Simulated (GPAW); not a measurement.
Crystal: Mn3Si.

```
Mn Si
1.0
     0.00000    2.86100    2.86100
     2.86100    0.00000    2.86100
     2.86100    2.86100    0.00000
Mn Si
3 1
Direct
  0.75000 0.75000 0.75000
  0.25000 0.25000 0.25000
  0.50000 0.50000 0.50000
  0.00000 0.00000 0.00000
```

* Program: GPAW 26.7.0
* Task: relaxation of cell and atoms
* Functional: PBEsol
* Dispersion: D3(BJ)
* Potentials or basis: PAW data sets generated in the run's folder for this functional
* Cutoff: 600 eV
* Basis: pw
* k mesh: 6 × 6 × 6
* Occupations: fermi-dirac, width 0.05 eV
* Spin: collinear spin, ferromagnetic start
* Starting moments: [4.0, 4.0, 4.0, 0.0] μB

At the start: pressure -19.4 GPa; volume 11.71 Å³/atom.

**Question.** How do energy, volume and symmetry change on relaxing?

**Answer.** Over 5 steps the energy falls by 72.2 meV/atom and the volume is 10.61 Å³/atom (-9.4 %); space group Fm-3m (No. 225, to 0.05 Å); moment 1.09 μB per cell.

The path:
```
step  energy change (eV)  largest force (eV/Å)  pressure (GPa)  volume (Å³)
   1              0.0000                0.0000          -19.42        46.84
   2             -0.0798                0.0000          -17.00        46.13
   3             -0.2836                0.0000            2.95        41.95
   4             -0.2889                0.0000           -0.30        42.50
   5             -0.2888                0.0000           -0.01        42.44
```

Final structure:
```
Mn Si
1.0
     0.00000    2.76862    2.76862
     2.76862    0.00000    2.76862
     2.76862    2.76862    0.00000
Mn Si
3 1
Direct
  0.75000 0.75000 0.75000
  0.25000 0.25000 0.25000
  0.50000 0.50000 0.50000
  0.00000 0.00000 0.00000
```

Caveat: each step starts from the last one's moments, so a moment once lost doesn't come back; the real-space grid changes only in steps as the cell moves; pairwise dispersion overbinds metals, which lowers pressure and volume.

The PBEsol+D3(BJ) cell relaxation behind this (4 atoms in its input) took 11 min of wall time on one thread of Arm Neoverse V1. The host was shared with other jobs, which can slow a run.
